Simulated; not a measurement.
Crystal: MgAl2C2.

```xyz
5
Lattice="3.3770 0.0000 0.0000 -1.6885 2.9246 0.0000 0.0000 0.0000 5.8170" Properties=species:S:1:pos:R:3 pbc="T T T"
Al    1.6885    0.9749    3.6222
Al    0.0000    1.9497    2.1948
Mg    0.0000    0.0000    0.0000
C     1.6885    0.9749    1.5438
C     0.0000    1.9497    4.2732
```

| Quantity | Value |
| --- | --- |
| Program | unnamed code |
| Task | relaxation of cell and atoms |
| Functional | r2SCAN |
| Dispersion | D3(BJ) |
| Potentials or basis | built-in PAW |
| Cutoff | 500 eV (not typed: the program's choice for these potentials) |
| k mesh | 9 × 9 × 5 |
| Occupations | fermi-dirac, width 0.05 eV |
| Spin | no spin polarisation |

At the start: volume 11.49 Å³/atom.

**Question.** Where does the relaxation end?

**Answer.** It ends after 7 steps and the volume is 11.23 Å³/atom (-2.3 %); space group P-3m1 (No. 164, to 0.05 Å).

The path:
```tsv
step	energy change (eV)	largest force (eV/Å)	volume (Å³)
1	0.0000	3.1242	57.45
2	-0.3762	1.0554	55.95
3	-0.4876	0.3904	55.72
4	-0.5109	0.1156	56.02
5	-0.5129	0.0171	56.17
6	-0.5130	0.0031	56.16
7	-0.5127	0.0031	56.16
```

Final structure:
```
Al Mg C
1.0
     3.35956    0.00000    0.00000
    -1.67978    2.90946    0.00000
     0.00000    0.00000    5.74530
Al Mg C
2 1 2
Cartesian
  1.6798 0.9698 3.7329
  0.0000 1.9396 2.0124
  0.0000 0.0000 0.0000
  1.6798 0.9698 1.5478
  0.0000 1.9396 4.1975
```

Caveat: the plane-wave basis is chosen anew once the cell has moved, so the energies of steps on either side of that aren't comparable; the PAW data sets come from PBE, with cores solved anew for the run's functional, which leaves a small shift of forces and pressure; the dispersion damping was fitted for another functional or another form of the correction.

The r2SCAN+D3(BJ) cell relaxation behind this (5 atoms in its input) took 45 s of wall time on 2 threads of Intel Xeon Platinum 8259CL (Skylake/Cascade Lake), with a peak memory of 0.58 GiB. Command: `dft run input.yaml --threads 2 --pin off --max-ram 5632MiB --backend cpu --events-out ev --progress --plain --runs-dir out`. The host was shared with other jobs. The program was a development build.
